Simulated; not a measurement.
## What moves the field gradients of YVO₄?

Cell of run 1: a structure deposited in the COD, atoms as given.

```yaml
crystal:
  lattice:
    - [-3.56000, 3.56000, 3.14450]
    - [3.56000, -3.56000, 3.14450]
    - [3.56000, 3.56000, -3.14450]
  atoms:
    - { symbol: Y, position: [0.75000, 0.25000, 0.50000] }
    - { symbol: Y, position: [0.00000, 0.00000, 0.00000] }
    - { symbol: V, position: [0.50000, 0.50000, 0.00000] }
    - { symbol: V, position: [0.25000, 0.75000, 0.50000] }
    - { symbol: O, position: [0.51030, 0.32510, 0.18520] }
    - { symbol: O, position: [0.07510, 0.38990, 0.31480] }
    - { symbol: O, position: [0.13990, 0.32510, 0.81480] }
    - { symbol: O, position: [0.07510, 0.76030, 0.68520] }
    - { symbol: O, position: [0.23970, 0.92490, 0.31480] }
    - { symbol: O, position: [0.67490, 0.48970, 0.81480] }
    - { symbol: O, position: [0.61010, 0.92490, 0.68520] }
    - { symbol: O, position: [0.67490, 0.86010, 0.18520] }
```

Atoms are numbered from 1 in the order listed; like atoms form one site, named after its first atom.

Relaxed positions (PBE, cell held):

```
CELL_PARAMETERS angstrom
-3.56000 3.56000 3.14450
3.56000 -3.56000 3.14450
3.56000 3.56000 -3.14450
ATOMIC_POSITIONS crystal
Y 0.75000 0.25000 0.50000
Y 0.00000 0.00000 0.00000
V 0.50000 0.50000 0.00000
V 0.25000 0.75000 0.50000
O 0.51103 0.32594 0.18509
O 0.07594 0.39086 0.31491
O 0.14086 0.32594 0.81491
O 0.07594 0.76103 0.68509
O 0.23897 0.92406 0.31491
O 0.67406 0.48897 0.81491
O 0.60914 0.92406 0.68509
O 0.67406 0.85914 0.18509
```

All runs are DFT with the program (plane waves and PAW, scalar-relativistic unless spin–orbit coupling is named, Γ-centred meshes, Fermi–Dirac smearing where given) in this cell.

Run 1: PBE, atoms as given; 420 eV, 5×5×5 k-points, smearing 0.02 eV.
Run 2: PBE, atoms relaxed; 420 eV, 5×5×5 k-points, smearing 0.02 eV.
Run 3: r2SCAN, at the relaxed atoms; 500 eV, 5×5×5 k-points, smearing 0.02 eV.

| run | Y V_zz (η) | V V_zz (η) | O V_zz (η) |
| --- | --- | --- | --- |
| 1 | 4.75 (0.00) | -3.94 (0.00) | 1.81 (0.95) |
| 2 | 4.75 (0.00) | -3.84 (0.00) | 1.78 (0.99) |
| 3 | ? | ? | ? |

V_zz in 10²¹ V/m².

Problem. Estimate the row of run 3.

Solution. Y: 4.72 (0.00); V: -3.95 (0.00); O: 2.02 (0.72). It lies nearest to run 1, from whose tensors on these sites it differs by 0.23 at most (largest principal value of the difference, on O). Taken one at a time, the functional (r2SCAN with its higher cutoff) moves the tensors on these sites by up to 0.27 (largest principal value of the change, on O), the positions of the atoms (as given or relaxed) by 0.10 (V).

Without spin–orbit coupling (the program notes it for Y) the gradients can shift by some per cent, and by up to a factor of two, as the program warns. In run 3 the atoms aren't at the calculated equilibrium (largest force 0.35 eV/Å).

Cost: 3 timed runs behind this (inputs of 12 atoms) needed 17 to 36 s of wall time each, on one thread of Arm Neoverse V1. Launch command: `dft run input.yaml --threads 1 --pin off --max-ram 2560MiB --backend cpu --events-out ev --progress --plain --runs-dir out`. The hosts were shared, so the times are rough. The program was a development build.
